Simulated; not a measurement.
**SnSb under compression and expansion**

```
CELL_PARAMETERS angstrom
2.15341 1.24327 3.57375
-2.15341 1.24327 3.57375
0.00000 -2.48655 3.57375
ATOMIC_POSITIONS crystal
Sn 0.00000 0.00000 0.00000
Sb 0.50000 0.50000 0.50000
```

The cell is COD entry 9013158, as deposited and not checked against the literature; nothing was relaxed. It is an old determination, and later ones may differ.

No spin–orbit coupling, which matters for the heavy atoms here.

Methods: DFT, PBE, all-electron LAPW, scalar-relativistic; DFT, PBE, PAW with the program's default frozen-core files, scalar-relativistic.

For LAPW: a Γ-centred 12×12×12 k mesh, Fermi–Dirac smearing of 0.05 eV, basis error target 0.5 meV/atom, no spin polarisation. PAW takes a cutoff of 420 eV at this cell. The runs share mesh, smearing and spin set-up. Plane-wave (PAW) pressures include the program's estimate of the Pulay term.

The cell above is scaled evenly, with fractional coordinates and shape held.

(1) Estimate the equilibrium volume and bulk modulus that LAPW (all electrons) gives for this fixed shape.

## Answers

(1) V0 = 29.63 Å³/atom, B0 = 51 GPa, B0′ = 4.9, from a third-order Birch–Murnaghan fit to these pressures:
| V/V(cell) | V (Å³/atom) | P, LAPW (GPa) | P, PAW (GPa) | free energy over the lowest listed, PAW (meV/atom) |
| --- | --- | --- | --- | --- |
| 0.9500 | 27.269 | 5.21 | 5.20 | 35.1 |
| 0.9750 | 27.986 | 3.36 | 3.35 | 16.0 |
| 1.0000 | 28.704 | 1.76 | 1.75 | 4.7 |
| 1.0250 | 29.421 | 0.37 | 0.37 | 0.0 |
| 1.0500 | 30.139 | -0.82 | -0.83 | 1.1 |

Run times: 10 timed runs behind this (inputs of 2 atoms) took 10 to 71 s of wall time each (median 42 s), on one thread (processor not recorded). The program was a development build.
